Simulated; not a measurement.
Wanted: the native input for a run.

```yaml
Task: relaxation of cell and atoms
Functional: RPBE
Dispersion: D3(BJ)
Potentials_or_basis: built-in PAW
Cutoff: "420 eV (not typed: the program's choice for these potentials)"
k_mesh: 10 × 10 × 9
Occupations: fermi-dirac, width 0.05 eV
Spin: collinear spin, ferromagnetic start
Starting_moments: "[3.0, 0.0, 0.0] μB"
```

CrB2:

```
Cr B
1.0
     2.97000    0.00000    0.00000
    -1.48500    2.57210    0.00000
     0.00000    0.00000    3.07000
Cr B
1 2
Direct
  0.00000 0.00000 0.00000
  0.66667 0.33333 0.50000
  0.33333 0.66667 0.50000
```

The input as run:

input.yaml

```yaml
crystal:
  lattice:
    - [2.97, 0.0, 0.0]
    - [-1.485, 2.5720954492, 0.0]
    - [0.0, 0.0, 3.07]
  atoms:
    - { symbol: Cr, position: [0.0, 0.0, 0.0], spin: 3.0 }
    - { symbol: B, position: [0.6666666667, 0.3333333333, 0.5] }
    - { symbol: B, position: [0.3333333333, 0.6666666667, 0.5] }
hamiltonian:
  xc: rpbe
  pseudopotentials: { kind: paw }
  dispersion: d3bj
magnetization:
  spin_polarized: true
kpoints:
  mp_grid: { grid: [10, 10, 9] }
scf:
  occupations: { method: fermi_dirac, width: 0.05 }
output:
  forces: true
  stress: true
  write_density: true
  write_potential: true
  elf: true
  volumetric_format: npy
relax:
  f_tol: 0.01
  max_steps: 40
  cell: { stress_tol: 0.05 }
```

Potentials or basis: built-in PAW.

Run with:

```bash
$ dft run input.yaml --threads 2 --pin off --max-ram 5632MiB --backend cpu --events-out ev --progress --plain --runs-dir out
```

It gave:

* Relaxed volume: 6.86 Å³/atom
* Relaxed cell: a = 2.903 Å, b = 2.903 Å, c = 2.821 Å, α = 90.00°, β = 90.00°, γ = 120.00°
* Space group after relaxing (to 0.05 Å): P6/mmm (No. 191)
* Energy gained by relaxing: 93.1 meV/atom
* Ionic steps: 11
* Pressure after relaxing: 0.0 GPa
* Band gap on the k mesh: none (metal or under the smearing width)
* Net moment: 0.45 μB per cell
* Absolute moment: 0.46 μB per cell
* Site moments: Cr +0.40; B +0.00 μB

Caveat: the plane-wave basis is chosen anew once the cell has moved, so the energies of steps on either side of that aren't comparable; the pressure holds a Pulay correction of +0.3 GPa for the finite cutoff; the volume moved by -12 % from the deposited cell, more than functionals usually miss; a cell with one magnetic atom can't hold antiferromagnetic order, which such compounds often take; pairwise dispersion overbinds metals, which lowers pressure and volume; the PAW data sets come from PBE, with cores solved anew for the run's functional, which leaves a small shift of forces and pressure.

Run time: 7.3 s on 2 threads of AMD EPYC 9R45 96-Core Processor (Zen 5) (shared host), peak memory 0.46 GiB.
